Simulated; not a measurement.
The system is SiO2.

```
CELL_PARAMETERS angstrom
4.91656 0.00000 0.00000
-2.45828 4.25786 0.00000
0.00000 0.00000 5.43163
ATOMIC_POSITIONS crystal
Si 0.46880 0.00000 0.66667
Si 0.53120 0.53120 0.00000
Si 0.00000 0.46880 0.33333
O 0.73144 0.14454 0.45218
O 0.85546 0.58690 0.11885
O 0.41310 0.26856 0.78551
O 0.26856 0.41310 0.21449
O 0.58690 0.85546 0.88115
O 0.14454 0.73144 0.54782
```

The cell comes from a database or a generator and needn't be the stable form of this composition.

```yaml
Program: an electronic-structure code
Task: relaxation of cell and atoms
Functional: RPBE
Potentials_or_basis: built-in PAW
Cutoff: "420 eV (not typed: the program's choice for these potentials)"
k_mesh: 6 × 6 × 5
Occupations: fermi-dirac, width 0.05 eV
Spin: no spin polarisation
```

At the start: volume 12.63 Å³/atom.

Where does the relaxation end?

It ends after 10 steps and the volume is 13.96 Å³/atom (+10.5 %); space group P3_221 (No. 154, to 0.05 Å).

Step by step:
```
step  energy change (eV)  largest force (eV/Å)  volume (Å³)
   1              0.0000                0.4088       113.71
   2             -0.1025                0.1861       116.74
   3             -0.1358                0.0810       120.21
   4             -0.1436                0.0597       122.45
   5             -0.1439                0.0195       123.43
   6             -0.1444                0.0040       123.30
   7             -0.1954                0.0041       123.30
   8             -0.1949                0.0062       124.94
   9             -0.1933                0.0088       125.60
  10             -0.2013                0.0088       125.60
```

Final structure:
```
CELL_PARAMETERS angstrom
5.09712 0.00000 0.00000
-2.54856 4.41423 0.00000
0.00000 0.00000 5.58215
ATOMIC_POSITIONS crystal
Si 0.48465 0.00000 0.66667
Si 0.51535 0.51535 0.00000
Si 0.00000 0.48465 0.33333
O 0.75952 0.17545 0.47357
O 0.82455 0.58407 0.14024
O 0.41593 0.24048 0.80690
O 0.24048 0.41593 0.19310
O 0.58407 0.82455 0.85976
O 0.17545 0.75952 0.52643
```

Caveat: the plane-wave basis is chosen anew once the cell has moved, so the energies of steps on either side of that aren't comparable; the pressure holds a Pulay correction of +0.5 GPa for the finite cutoff; the PAW data sets come from PBE, with cores solved anew for the run's functional, which leaves a small shift of forces and pressure.

Run time: the RPBE cell relaxation behind this (9 atoms in its input) took 32 s of wall time on 4 threads of Arm Neoverse V1, with a peak memory of 0.45 GiB. The command was `dft run input.yaml --threads 4 --pin off --max-ram 11264MiB --backend cpu --events-out ev --progress --plain --runs-dir out`. The host was shared, and the program was a development build.
